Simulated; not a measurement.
Method: DFT PBE, scalar-relativistic, plane waves, PAW. All cells share a 420 eV cutoff and Γ-centred k meshes spaced at most about 0.3 Å⁻¹ (2π included). No spin polarisation.

All energies are static (0 K, no zero-point motion).

Two forms of Bi₂S₃ were relaxed alike.

A.

Space group Pnma (No. 62). a = 11.838 Å, b = 4.020 Å, c = 11.189 Å, α = 90.00°, β = 90.00°, γ = 90.00°
```csv
atom,site,symmetry,x,y,z
Bi,4c,.m.,0.0209,0.2500,0.3270
Bi,4c,.m.,0.1543,0.7500,0.0324
S,4c,.m.,0.4531,0.7500,0.3701
S,4c,.m.,0.1223,0.7500,0.4460
S,4c,.m.,0.7100,0.2500,0.3097
```

B.

Space group P-42_1m (No. 113). a = 7.920 Å, b = 7.920 Å, c = 3.988 Å, α = 90.00°, β = 90.00°, γ = 90.00°
```json
{"atom": "Bi", "site": "4e", "symmetry": "..m", "x": "0.6993", "y": "0.1993", "z": "0.9300"}
{"atom": "S", "site": "2a", "symmetry": "-4..", "x": "0.5000", "y": "0.5000", "z": "0.0000"}
{"atom": "S", "site": "4e", "symmetry": "..m", "x": "0.8596", "y": "0.3596", "z": "0.4546"}
```

**Question.** Which would you expect to be lower, and how large is the difference?

**Answer.** A is lower, by 162 meV/atom. A has space group Pnma (No. 62), 26.6 Å³/atom and a gap of 1.38 eV on its mesh; B has space group P-42_1m (No. 113), 25.0 Å³/atom and a gap of 0.20 eV. Counting S atoms around Bi (those within 1.25 times the shortest such distance or 1.15 times the sum of covalent radii; a plus sign parts nearer from farther groups; a slash parts the counts of unlike sites), A has Bi 5/3+3 and B has Bi 4+2. In A, Bi on its first site is surrounded by 3 S at 2.69–2.71 Å and 3 S at 3.05–3.09 Å; Bi on its second site is surrounded by 3 S at 2.62–2.76 Å and 2 S at 2.99 Å; S on its first site has 1 Bi at 2.62 Å and 4 Bi at 2.99–3.09 Å; 2 more sites not described. In B, Bi has 4 S at 2.61–2.87 Å and 2 S at 3.13 Å; around S on a site of symmetry -4 lie 4 Bi at 2.87 Å; S on a site of symmetry m has 2 Bi at 2.61–2.76 Å, 2 Bi at 3.13 Å and 1 S at 3.14 Å. Origin: A, reached from a Materials Project cell; B, invented.

Weakly bound directions are ill-defined at this level, which has no dispersion term (Pnma), and this can change margins and order among such cells. These runs have no spin–orbit coupling, which can matter for Bi. Kohn–Sham gaps at this level usually fall short of measured ones. The missing spin–orbit coupling can work the other way here. Cells relaxed within their symmetry can be saddle points.
